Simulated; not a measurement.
## Swapping elements in the structure of Cd

Level of theory: DFT r2SCAN, scalar-relativistic, plane waves, PAW. (500 eV cutoff, 18×18×8 k-mesh, Gaussian smearing of 0.10 eV, no spin polarisation)

Starting point, cell and atoms relaxed:

```cif
data_structure
_symmetry_space_group_name_H-M 'P 1'
_symmetry_Int_Tables_number 1
_cell_length_a 2.9618
_cell_length_b 2.9618
_cell_length_c 5.7970
_cell_angle_alpha 90.000
_cell_angle_beta 90.000
_cell_angle_gamma 120.000
_cell_volume 44.04
loop_
_atom_site_label
_atom_site_type_symbol
_atom_site_fract_x
_atom_site_fract_y
_atom_site_fract_z
_atom_site_occupancy
Cd1 Cd 0.33333 0.66667 0.25000 1
Cd2 Cd 0.66667 0.33333 0.75000 1
```

Each substitution replaces an element on all its sites; cell and atoms are then relaxed within the symmetry of the start. The crystals needn't be the stable forms of their compositions. Mesh and smearing follow each crystal's size and gap, and collinear spin was kept, from parallel moments, in Co, Fe alone; the others ran without spin polarisation.

Energies of formation count from the elements' standard states in the same functional (gases as molecules, bromine and mercury as crystals, carbon as graphite, phosphorus as black phosphorus), at zero temperature and without zero-point motion.

With moments and this functional the run may sit in a state above the lowest one. Spin-orbit coupling is left out, which matters for the bands and energies of heavy elements.

Problem. Rank these by volume per atom, smallest first.
A. Ag (Cd→Ag)
B. Fe (Cd→Fe)
C. Co (Cd→Co)
D. Cd (the start)
E. Sn (Cd→Sn)
F. Sr (Cd→Sr)
G. Pb (Cd→Pb)

Solution. C (10.63 Å³), B (12.26 Å³), A (17.33 Å³), D (22.02 Å³), E (27.00 Å³), G (31.01 Å³), F (57.09 Å³).

Problem. Rank them by formation energy in this structure, most negative first. Some lie within 10 meV/atom of each other, which is a tie at this accuracy.
A. Co (Cd→Co)
B. Ag (Cd→Ag)
C. Pb (Cd→Pb)
D. Sn (Cd→Sn)
E. Sr (Cd→Sr)
F. Fe (Cd→Fe)
G. Cd (the start)

Solution. G (-0.001 eV/atom), A (-0.001 eV/atom), E (0.004 eV/atom), B (0.007 eV/atom), C (0.015 eV/atom), F (0.168 eV/atom), D (0.234 eV/atom).

Time and hardware: 14 of the runs behind this needed 7.4 s to 2.1 min of wall time each (median 34 s), on one thread of AMD EPYC 9R45 (Zen 5) or Arm Neoverse V2 (where recorded). Some hosts were shared with other jobs. The program was a development build.
